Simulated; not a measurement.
A plane-wave DFT run (scalar-relativistic PAW potentials unless the input names others): input and command.

```yaml
crystal:
  lattice:
    - [-1.6084236815, 1.6084236815, 3.7003194053]
    - [1.6084236815, -1.6084236815, 3.7003194053]
    - [1.6084236815, 1.6084236815, -3.7003194053]
  atoms:
    - { symbol: Si, position: [0.3350991396, 0.3350991396, 0.0] }
    - { symbol: Si, position: [0.6649008604, 0.6649008604, 0.0] }
    - { symbol: Mo, position: [0.0, 0.0, 0.0] }
basis:
  ecutwfc: 420
kpoints:
  mp_grid: { grid: [20, 20, 20] }
hamiltonian:
  xc: pbe
scf:
  occupation: { method: gaussian, width: 0.15 }
  max_iter: 50
output:
  forces: true
  eigenvalues: true
  stress: true
```

```bash
dft run input.yaml --threads 1 --pin off --max-ram 2560MiB --backend cpu --events-out ev --progress --plain --runs-dir out
```

Problem. What is wrong with this input?

Solution. The program refuses it, because of a misspelt key (the key scf.occupations typed as occupation). With the key spelt rightly it is accepted.

Abridged log:
```
Error: YAML parse error: error: line 17 column 3: unknown field `occupation`, expected one of max_iter, algorithm, n_extra_bands, self_checks, convergence, lower_state_search, omitted_lower_state_checks, lower_solution_reach, mixing, occupations, eigensolver, initial_density, exx
  --> <input>:17:3
   |
15 |   xc: pbe
16 | scf:
17 |   occupation: { method: gaussian, width: 0.15 }
   |   ^ unknown field `occupation`, expected one of max_iter, algorithm, n_extra_bands, self_checks, convergence, lower_state_search, omitted_lower_state_checks, lower_solution_reach, mixing, occupations, eigensolver, initial_density, exx
18 |   max_iter: 50
19 | output:
   |
```